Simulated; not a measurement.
All numbers below come from DFT PBE, scalar-relativistic, plane waves, PAW. All cells share a 420 eV cutoff and Γ-centred k meshes spaced at most 0.3 Å⁻¹ (0.19 for metals, 2π included).

All energies are static (0 K, no zero-point motion). Larger cells and other orderings weren't all tried, so the list isn't exhaustive. For metals, differences of a few meV/atom aren't resolved. No run is spin-polarised.

7 distinct structures were compared, and 2 of them are shown here.

Which of these relaxed structures of Nb3Sn is the lowest in energy?
A.

```cif
data_structure
_symmetry_space_group_name_H-M 'Pm-3n'
_symmetry_Int_Tables_number 223
_cell_length_a 5.3191
_cell_length_b 5.3191
_cell_length_c 5.3191
_cell_angle_alpha 90.000
_cell_angle_beta 90.000
_cell_angle_gamma 90.000
_cell_volume 150.50
loop_
_atom_site_label
_atom_site_type_symbol
_atom_site_symmetry_multiplicity
_atom_site_Wyckoff_symbol
_atom_site_fract_x
_atom_site_fract_y
_atom_site_fract_z
_atom_site_occupancy
Nb1 Nb 6 c 0.25000 0.00000 0.50000 1
Sn1 Sn 2 a 0.00000 0.00000 0.00000 1
```

B.

```cif
data_structure
_symmetry_space_group_name_H-M 'Cmmm'
_symmetry_Int_Tables_number 65
_cell_length_a 6.3249
_cell_length_b 6.3894
_cell_length_c 3.7207
_cell_angle_alpha 90.000
_cell_angle_beta 90.000
_cell_angle_gamma 90.000
_cell_volume 150.36
loop_
_atom_site_label
_atom_site_type_symbol
_atom_site_symmetry_multiplicity
_atom_site_Wyckoff_symbol
_atom_site_fract_x
_atom_site_fract_y
_atom_site_fract_z
_atom_site_occupancy
Nb1 Nb 4 e 0.25000 0.75000 0.00000 1
Nb2 Nb 2 d 0.00000 0.00000 0.50000 1
Sn1 Sn 2 c 0.50000 0.00000 0.50000 1
```

A. The Pm-3n (No. 223) one; the other lies 67 meV/atom higher.

Cost: 10 of the runs behind this (PBE cell relaxation) took 5.4 s to 3.5 min of wall time each (median 60 s), on 1 to 4 threads of various Arm Neoverse and Intel Xeon processors (where recorded). Launch command of the longest: `dft run input.yaml --threads 1 --pin off --max-ram 2560MiB --backend cpu --events-out ev --progress --plain --runs-dir out`. Some hosts were shared, and the program was a development build.
